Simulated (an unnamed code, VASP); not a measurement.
## Cross-check of CaO (Lime) between VASP and the unnamed code

One calculation is typed for both programs; each brings its own data sets and cutoff. How far apart do they land? The cell is a member of a volume series, scaled by 0.94 from a relaxed one, so a pressure remains.

Method: plane waves, with VASP 6.6.1 beside it; single point at PBE with D3(BJ) and dielectric response at PBE with D3(BJ), in the unnamed code.

## (1) The structure

It takes space group Fm-3m (No. 225, cubic). The conventional cell has a = 4.694 Å, b = 4.694 Å, c = 4.694 Å, α = 90.00°, β = 90.00°, γ = 90.00°. Nearest to Ca lie 6 O at 2.35 Å. Nearest to O lie 6 Ca at 2.35 Å. Farther neighbours and most contacts between anions are not listed.

## (2) VASP: single point, PBE with D3(BJ), volume scaled by 0.94

A single point gives forces, pressure and levels at one fixed geometry, so differences don't come from the geometry; what else differs is listed under the comparison.

Lines of VASP's logs that name or quote its potential files are left out.

File INCAR:

```
SYSTEM = CaO
PREC = Accurate
ENCUT = 520
EDIFF = 1E-06
NELM = 100
ISMEAR = 0
SIGMA = 0.05
LREAL = .FALSE.
ALGO = Normal
GGA = PE
IVDW = 12
NBANDS = 14
LORBIT = 11
LWAVE = .FALSE.
LCHARG = .FALSE.
KPAR = 2
ISIF = 2
```

File POSCAR:

```
CaO
1.0
    0.0000000000      2.3472073262      2.3472073262
    2.3472073262      0.0000000000      2.3472073262
    2.3472073262      2.3472073262      0.0000000000
Ca O
1 1
Direct
    0.0000000000      0.0000000000      0.0000000000
    0.5000000000      0.5000000000      0.5000000000
```

File KPOINTS:

```
Automatic mesh
0
Gamma
8 8 8
0 0 0
```

PAW data sets: Ca_sv and O (PBE family, release 64).

Started as:

```sh
$ mpirun -np 2 vasp_std
```

Numbers of over 12 decimals in the logs are rounded to 6 here.

Output:

```text
[banner, memory and clock lines left out]
running    2 mpi-ranks, on    1 nodes
 distrk:  each k-point on    1 cores,    2 groups
 distr:  one band on    1 cores,    1 groups

 POSCAR found type information on POSCAR CaO
 POSCAR found :  2 types and       2 ions
 LDA part: xc-table for (Slater+PW92), standard interpolation
 POSCAR, INCAR and KPOINTS ok, starting setup
 FFT: planning ... GRIDC
 FFT: planning ... GRID_SOFT
 FFT: planning ... GRID
 WAVECAR not read
 entering main loop
       N       E                     dE             d eps       ncg     rms          rms(c)
DAV:   1     0.127879629368E+03    0.12788E+03   -0.85543E+03   812   0.119E+03
DAV:   2    -0.897894194913E+01   -0.13686E+03   -0.12821E+03   998   0.313E+02
DAV:   3    -0.142768142034E+02   -0.52979E+01   -0.52640E+01   896   0.643E+01
DAV:   4    -0.144472856196E+02   -0.17047E+00   -0.17032E+00  1220   0.999E+00
DAV:   5    -0.144489361856E+02   -0.16506E-02   -0.16505E-02   906   0.106E+00    0.860E+00
DAV:   6    -0.127692728370E+02    0.16797E+01   -0.55410E+00   870   0.238E+01    0.343E+00
DAV:   7    -0.127223079273E+02    0.46965E-01   -0.50192E-01   984   0.732E+00    0.175E+00
DAV:   8    -0.127198913494E+02    0.24166E-02   -0.70125E-02   982   0.288E+00    0.345E-01
DAV:   9    -0.127189275912E+02    0.96376E-03   -0.80282E-03   976   0.727E-01    0.119E-01
DAV:  10    -0.127195756834E+02   -0.64809E-03   -0.94886E-04   844   0.342E-01    0.545E-02
DAV:  11    -0.127195364272E+02    0.39256E-04   -0.11850E-04  1046   0.126E-01    0.617E-03
DAV:  12    -0.127195368752E+02   -0.44796E-06   -0.12523E-05   858   0.334E-02    0.368E-03
DAV:  13    -0.127195366268E+02    0.24836E-06   -0.89327E-07   612   0.927E-03
   1 F= -.13305160E+02 E0= -.13305160E+02  d E =-.486758E-14
```

From OUTCAR (step 2):

```text
ion  position               nearest neighbor table
   1  0.000  0.000  0.000-   2 2.35   2 2.35   2 2.35   2 2.35   2 2.35   2 2.35
   2  0.500  0.500  0.500-   1 2.35   1 2.35   1 2.35   1 2.35   1 2.35   1 2.35

  LATTYP: Found a face centered cubic cell.
 ALAT       =     4.6944146524

 Subroutine GETGRP returns: Found 48 space group operations
 (whereof 48 operations were pure point group operations)

The static configuration has the point symmetry O_h .

 Found     29 irreducible k-points:

   k-points           NKPTS =     29   k-points in BZ     NKDIM =     29   number of bands    NBANDS=     14

   dimension x,y,z NGX =    28 NGY =   28 NGZ =   28
   dimension x,y,z NGXF=    56 NGYF=   56 NGZF=   56

   ENCUT  =  520.0 eV  38.22 Ry    6.18 a.u.   6.17  6.17  6.17*2*pi/ulx,y,z

   NELECT =      16.0000    total number of electrons

 k-points in reciprocal lattice and weights: Automatic mesh
   0.00000000  0.00000000  0.00000000       0.002
   0.12500000  0.00000000  0.00000000       0.016
   0.25000000  0.00000000  0.00000000       0.016
   0.37500000  0.00000000  0.00000000       0.016
   0.50000000  0.00000000  0.00000000       0.008
   0.12500000  0.12500000  0.00000000       0.012
   0.25000000  0.12500000  0.00000000       0.047
   0.37500000  0.12500000  0.00000000       0.047
   0.50000000  0.12500000  0.00000000       0.047
[...]
-0.37500000  0.50000000  0.12500000       0.023
  -0.25000000  0.50000000  0.25000000       0.012

 average (electrostatic) potential at core
       1 -43.2071       2 -69.7750

 E-fermi :   3.0143

 k-point     1 :       0.0000    0.0000    0.0000
  band No.  band energies     occupation
    ...
      4     -15.2946      2.00000
      5     -12.9039      2.00000
      6       2.7681      2.00000
      7       2.7681      2.00000
      8       2.7681      2.00000
      9       8.0800      0.00000
     10       9.1592      0.00000
     11       9.1592      0.00000
     12       9.1592      0.00000
     13      10.7923      0.00000
    ...

 k-point     2 :       0.1250    0.0000    0.0000
  band No.  band energies     occupation
    ...
      4     -15.3041      2.00000
      5     -12.5927      2.00000
      6       2.2114      2.00000
      7       2.5285      2.00000
      8       2.5285      2.00000
      9       8.7696      0.00000
     10       9.1326      0.00000
     11       9.4480      0.00000
     12       9.4480      0.00000
     13      11.2065      0.00000
    ...

 k-point     3 :       0.2500    0.0000    0.0000
  band No.  band energies     occupation
    ...
      4     -15.3268      2.00000
      5     -12.0163      2.00000
      6       1.1489      2.00000
      7       2.0203      2.00000
      8       2.0203      2.00000
      9       9.2344      0.00000
     10      10.2075      0.00000
     11      10.2075      0.00000
     12      10.2644      0.00000
     13      12.1963      0.00000
    ...

 Edisp (eV)   -0.58562

  Total       1.28887     1.28887     1.28887    -0.00000     0.00000     0.00000
  in kB      79.84243    79.84243    79.84243    -0.00000     0.00000     0.00000
  external pressure =       79.84 kB  Pullay stress =        0.00 kB

  energy-cutoff  :      520.00
  volume of cell :       25.86
      direct lattice vectors                 reciprocal lattice vectors
     0.000000000  2.347207326  2.347207326    -0.213019103  0.213019103  0.213019103
     2.347207326  0.000000000  2.347207326     0.213019103 -0.213019103  0.213019103
     2.347207326  2.347207326  0.000000000     0.213019103  0.213019103 -0.213019103

 POSITION                                       TOTAL-FORCE (eV/Angst)
 -----------------------------------------------------------------------------------
      0.00000      0.00000      0.00000         0.000000      0.000000      0.000000
      2.34721      2.34721      2.34721        -0.000000     -0.000000     -0.000000
 -----------------------------------------------------------------------------------
    total drift:                                0.000000      0.000000      0.000000

  FREE ENERGIE OF THE ION-ELECTRON SYSTEM (eV)
  ---------------------------------------------------
  free  energy   TOTEN  =       -13.3051597352 eV

  energy  without entropy=      -13.3051597352  energy(sigma->0) =      -13.30515974

 total charge
# of ion       s       p       d       tot
------------------------------------------
    1        2.047   5.895   0.339   8.281
    2        1.552   3.483   0.000   5.035
--------------------------------------------------
tot          3.599   9.378   0.339  13.316

[... 3 further parts left out ...]
```

The run ends at a pressure of 7.98 GPa.

## (3) the unnamed code: single point, PBE with D3(BJ), volume scaled by 0.94

The unnamed code runs on its default PAW (the set named soft_2) files.

The same cell, functional, mesh and smearing now go to the unnamed code, which takes its cutoff from its data sets.

File input.yaml:

```yaml
crystal:
  lattice:
    - [0.0, 2.3472073262, 2.3472073262]
    - [2.3472073262, 0.0, 2.3472073262]
    - [2.3472073262, 2.3472073262, 0.0]
  atoms:
    - { symbol: Ca, position: [0.0, 0.0, 0.0] }
    - { symbol: O, position: [0.5, 0.5, 0.5] }
hamiltonian:
  xc: pbe
  pseudopotentials: { kind: paw }
  dispersion: d3bj
kpoints:
  mp_grid: { grid: [8, 8, 8] }
scf:
  occupations: { method: gaussian, width: 0.05 }
  n_extra_bands: 4
output:
  forces: true
  stress: true
  eigenvalues: true
```

Started as:

```sh
$ dft run input.yaml --threads 2 --pin off --max-ram 4608MiB --backend cpu --events-out ev --progress --plain --runs-dir out
```

Output:

```text
scf.n_extra_bands = 4 over 8 filled bands (N_el = 16.0): the run solves 12 bands
Engine: dft, aarch64-unknown-linux-gnu
Pseudopotentials: kind: paw
Pseudopotential: Ca, paw, valence charge 10, recommended cutoff 420 eV (normal), Ca.paw
Pseudopotential: O, paw, valence charge 6, recommended cutoff 420 eV (normal), O.paw
Functional definition: PBE
  parameter kappa = 0.804
  parameter beta = 0.066725
  exchange = pbe_x(kappa = kappa, mu = beta*pi^2/3)
  correlation = pbe_c(beta = beta)
Crystal: 2 atoms, lattice volume = 25.863 Å³
Basis set: ecut = 420 eV, 531 PW (Γ), exchange–correlation on 48×48×48 points (8 copies of the dense FFT grid, shifted against one another)
Bands: 12, of which v1, the nominal top of the filled ones, is band 8 counted from 1 (7 counted from 0)
Symmetry: 48 space group operations
Space group: Fm-3m (ITA 225), of the structure as read, at distance tolerance 3.0e-5 Å
k-points: 29 of 512
Non-local potential: Ca, projectors of the file, l = 0: 3, l = 1: 2, l = 2: 2
Non-local potential: O, projectors of the file, l = 0: 2, l = 1: 2, l = 2: 1
PAW form: soft (Blöchl's): semilocal exchange-correlation on the pseudo side does not see the compensation charge
PAW one-centre angular grid: Ca, 110 points (default); XC on 64 Gauss nodes
PAW one-centre angular grid: O, 110 points (default); XC on 64 Gauss nodes
Initial density: superposition of atomic densities (neutral atoms: chi_scale 0, normalization atom), corrected by the library's trained network
Initial wavefunctions: pseudopotential atomic-orbital guess
Functional: x = pbe(κ = 0.804, μ = 0.219515), c = pbe(β = 0.066725)
SCF iter   1: F=—  HF=-2388.235195 eV  |F-HF|=—  |Δ(HF+E_count)|=         —  Δρ=6.69e-4  dr2=3.39e-5  ethr=1.77e-3  ⟨swp⟩=7.4  Hψ=2436  notcnv=0
preconditioner: auto → none  [insulator: Δε(μ)=3.617 eV  Ē_g=18.396 eV  σ=0.050 eV  W_gap=1.00  n_scr=8 (ndim 8)  ℏωp=27.3 eV  f_vac=0.000  D(μ)=0.00/eV (n_scr^D=0)  ε∞_Penn≈3.2]
SCF iter   2: F=—  HF=-2388.235192 eV  |F-HF|=—  |Δ(HF+E_count)|=   3.14e-6  Δρ=9.07e-4  dr2=2.09e-4  ethr=2.12e-7  ⟨swp⟩=2.9  Hψ=872  notcnv=0
SCF iter   3: F=—  HF=-2388.235169 eV  |F-HF|=—  |Δ(HF+E_count)|=   2.29e-5  Δρ=3.06e-4  dr2=2.05e-5  ethr=2.12e-7  ⟨swp⟩=2.0  Hψ=464  notcnv=0
SCF iter   4: F=—  HF=-2388.235201 eV  |F-HF|=—  |Δ(HF+E_count)|=   3.25e-5  Δρ=6.70e-5  dr2=4.03e-7  ethr=1.28e-7  ⟨swp⟩=2.4  Hψ=490  notcnv=0
SCF iter   5: F=—  HF=-2388.235203 eV  |F-HF|=—  |Δ(HF+E_count)|=   1.80e-6  Δρ=9.06e-5  dr2=1.99e-6  ethr=2.52e-9  ⟨swp⟩=2.0  Hψ=551  notcnv=0
SCF iter   6: F=—  HF=-2388.235203 eV  |F-HF|=—  |Δ(HF+E_count)|=   4.15e-7  Δρ=2.54e-5  dr2=1.56e-7  ethr=2.52e-9  ⟨swp⟩=2.0  Hψ=462  notcnv=0
SCF iter   7: F=-2388.235203 eV  HF=-2388.235203 eV  |F-HF|=1.13e-8  |Δ(HF+E_count)|=   3.38e-8  Δρ=7.59e-6  dr2=1.38e-8  ethr=6.25e-10  ⟨swp⟩=4.0  Hψ=993  notcnv=0
SCF 1 converged in 7 iterations: F = -2388.235203 eV  dr2 = 1.38e-8
  greatest PAW one-centre occupation: 0.995 electrons in one spin orbital (limit 2), on the Ca atom at site 0 (counted from 0), in its partial waves of l = 0
SCF converged after 7 iterations
Free energy (F): -2388.235203 eV
Harris-Foulkes:  -2388.235203 eV  (|F-HF|=1.13e-8)
Internal energy: -2388.235203 eV  (E = F + TS)
E sigma→0 (E₀):  -2388.235203 eV
Fermi energy:    10.317287 eV
--- Per-component energies (eV) ---
  E_band       = -86.215271
  E_kinetic    = 458.895957
  E_local      = -854.504429  (includes V_loc(G=0)·N_el)
  E_nonlocal   = 111.807211
  E_hartree    = 283.689844
  E_xc         = -214.040366
  E_vxc        = -269.385862  (∫ρ·V_xc dr)
  E_paw        = -1016.616224  (= ΣΔE_a)
  E_vpaw       = -100.407924  (= ΣTr[D̂ρ^β])
  E_aug_tail   = 0.002436  (compensation charges beyond the density's cutoff)
  E_ewald      = -1156.883839
  E_disp       = -0.585793  (pairwise vdW)
  E_smearing   = -0.000000  (= −TS)
  E_closure    = 0.000000  (closes the sum)
  Σ components = -2388.235203   (vs F -2388.235203, Δ=0.00e0)
--- Forces (eV/Å), atoms counted from 1 ---
  atom   1  Ca    -0.00000000     0.00000000     0.00000000
  atom   2  O      0.00000000    -0.00000000     0.00000000
  max |Σ_I F_I| component: 1.01e-29 eV/Å
--- Stress (GPa, compression-positive) ---
        7.157946       0.000000      -0.000000
        0.000000       7.157946       0.000000
        0.000000       0.000000       7.157946
  P = ⅓ Tr σ = 7.1579 GPa (71.579 kbar)
--- Band table (eV; the first three rows and the last of 29) ---
  k-point 0: bands = [... 4 lower, -7.1464, 8.5047, 8.5047, 8.5047, 13.8395, 14.9119, 14.9119, 14.9119]
  k-point 1: bands = [... 4 lower, -6.8399, 7.9526, 8.2680, 8.2680, 14.5276, 14.8830, 15.1988, 15.1988]
  k-point 2: bands = [... 4 lower, -6.2696, 6.8966, 7.7654, 7.7654, 14.9811, 15.9542, 15.9542, 16.0201]
  k-point 28: bands = [... 4 lower, -6.3801, 7.1132, 7.4562, 7.4562, 15.0426, 15.0426, 17.3992, 18.5328]
```

It took 0.86 s on 2 threads of Arm Neoverse N1, shared host; peak memory 0.24 GiB; 1.3 s of CPU time.

The column dr2 measures how far the density is from self-consistency, as an energy; F and HF (Harris–Foulkes) agree once it is small.

The run ends at a pressure of 7.16 GPa.

## (4) Comparison

Known differences besides the potentials themselves: the cutoff is 420 eV in the unnamed code and 520 eV in VASP; VASP leaves aspherical gradient terms in its spheres out (LASPH is not set), the unnamed code keeps them. Total energies have different zeros and are not compared.

Both answers:

```csv
quantity,unnamed code,VASP,difference
pressure (GPa),7.16,7.98,-0.83
pressure without the unnamed code's Pulay correction (GPa),6.70,7.98,-1.28
gap on the k mesh (eV),3.625,3.601,+0.024
```

A gap on the mesh is an upper bound, since the band edges may lie between its points. The unnamed code's pressure holds a Pulay correction of 0.45 GPa; VASP's holds none.

## (5) VASP: single point, PBE with D3(BJ), volume scaled by 0.96

With cell and atoms fixed, the geometry can't cause a difference; cores, projectors, grids and the points listed under the comparison can. The cell compared in this pair holds 26.41 Å³, against 25.86 Å³ for the pair before.

INCAR is that of step 2.

File POSCAR:

```
CaO
1.0
    0.0000000000      2.3637374999      2.3637374999
    2.3637374999      0.0000000000      2.3637374999
    2.3637374999      2.3637374999      0.0000000000
Ca O
1 1
Direct
    0.0000000000      0.0000000000      0.0000000000
    0.5000000000      0.5000000000      0.5000000000
```

KPOINTS is that of step 2.

Started as:

```sh
$ mpirun -np 2 vasp_std
```

Output:

```text
[... set-up lines as in an earlier step ...]
 entering main loop
       N       E                     dE             d eps       ncg     rms          rms(c)
DAV:   1     0.130530385689E+03    0.13053E+03   -0.86395E+03   812   0.119E+03
DAV:   2    -0.844406762512E+01   -0.13897E+03   -0.12939E+03   996   0.310E+02
DAV:   3    -0.142956751405E+02   -0.58516E+01   -0.58062E+01   910   0.660E+01
DAV:   4    -0.144753578409E+02   -0.17968E+00   -0.17931E+00  1202   0.100E+01
[...]
DAV:  11    -0.127550307209E+02    0.45668E-04   -0.12099E-04  1052   0.128E-01    0.628E-03
DAV:  12    -0.127550312365E+02   -0.51554E-06   -0.13053E-05   846   0.333E-02    0.417E-03
DAV:  13    -0.127550309368E+02    0.29971E-06   -0.10113E-06   636   0.980E-03
   1 F= -.13328026E+02 E0= -.13328026E+02  d E =-.198293E-10
```

Parts of OUTCAR (step 5):

```text
 Edisp (eV)   -0.57300

  Total       0.82940     0.82940     0.82940    -0.00000     0.00000     0.00000
  in kB      50.30888    50.30888    50.30888    -0.00000     0.00000     0.00000
  external pressure =       50.31 kB  Pullay stress =        0.00 kB

 POSITION                                       TOTAL-FORCE (eV/Angst)
 -----------------------------------------------------------------------------------
      0.00000      0.00000      0.00000        -0.000000     -0.000000      0.000000
      2.36374      2.36374      2.36374         0.000000      0.000000     -0.000000
 -----------------------------------------------------------------------------------
    total drift:                                0.000000      0.000000      0.000000

  FREE ENERGIE OF THE ION-ELECTRON SYSTEM (eV)
  ---------------------------------------------------
  free  energy   TOTEN  =       -13.3280263009 eV

  energy  without entropy=      -13.3280263008  energy(sigma->0) =      -13.32802630

[... 1 part as in an earlier step ...]

[... 2 further parts left out ...]
[key lines of the parts left out:]
E-fermi :   2.8394
```

The run ends at a pressure of 5.03 GPa.

## (6) the unnamed code: single point, PBE with D3(BJ), volume scaled by 0.96

The same cell, functional, mesh and smearing now go to the unnamed code, which takes its cutoff from its data sets.

The cell is a member of a volume series, scaled by 0.96 from a relaxed one, so a pressure remains.

input.yaml, the sections that differ from step 3:

```yaml
crystal:
  lattice:
    - [0.0, 2.3637374999, 2.3637374999]
    - [2.3637374999, 0.0, 2.3637374999]
    - [2.3637374999, 2.3637374999, 0.0]
  atoms:
    - { symbol: Ca, position: [0.0, 0.0, 0.0] }
    - { symbol: O, position: [0.5, 0.5, 0.5] }
# hamiltonian, kpoints, scf, output: as in step 3
```

Started as:

```sh
$ dft run input.yaml --threads 2 --pin off --max-ram 4608MiB --backend cpu --events-out ev --progress --plain --runs-dir out
```

Output:

```text
[...]
Crystal: 2 atoms, lattice volume = 26.414 Å³
Basis set: ecut = 420 eV, 531 PW (Γ), exchange–correlation on 48×48×48 points (8 copies of the dense FFT grid, shifted against one another)
Bands: 12, of which v1, the nominal top of the filled ones, is band 8 counted from 1 (7 counted from 0)
Symmetry: 48 space group operations
[...]
k-points: 29 of 512
[...]
--- Band table (eV; the first three rows and the last of 29) ---
  k-point 0: bands = [... 4 lower, -7.3540, 8.2567, 8.2567, 8.2567, 13.4066, 14.6153, 14.6153, 14.6153]
  k-point 1: bands = [... 4 lower, -7.0769, 7.7107, 8.0288, 8.0288, 14.0946, 14.5809, 14.8948, 14.8948]
  k-point 2: bands = [... 4 lower, -6.5459, 6.6735, 7.5438, 7.5438, 14.6714, 15.5745, 15.6300, 15.6300]
  k-point 28: bands = [... 4 lower, -6.6350, 6.9004, 7.2047, 7.2047, 14.7315, 14.7315, 16.9993, 18.1394]
[key lines of the parts left out:]
SCF converged after 7 iterations
Free energy (F): -2388.254830 eV
Fermi energy:    10.075205 eV
P = ⅓ Tr σ = 4.2797 GPa (42.797 kbar)
```

Wall time 0.86 s (2 threads); peak memory 0.24 GiB.

The run ends at a pressure of 4.28 GPa.

## (7) Comparison

Compared:

```csv
quantity,unnamed code,VASP,difference
pressure (GPa),4.28,5.03,-0.75
pressure without the unnamed code's Pulay correction (GPa),3.84,5.03,-1.19
gap on the k mesh (eV),3.637,3.614,+0.023
```

A gap on the mesh is an upper bound, since the band edges may lie between its points. The unnamed code's pressure holds a Pulay correction of 0.44 GPa; VASP's holds none.

[end of part 1 of 2]

[Lines on the potential files, build, host, timing and source positions are cut from VASP's logs without a mark.]

[Logs are printed without paths, hosts, clocks, repeated set-up lines and the standing remarks that a program may print on its own settings, such as how far it seeks lower states.]

[Hosts, paths, dates, database ids (printed as entryN), source tags and the programs' standing remarks are cut or masked in the printed files.]
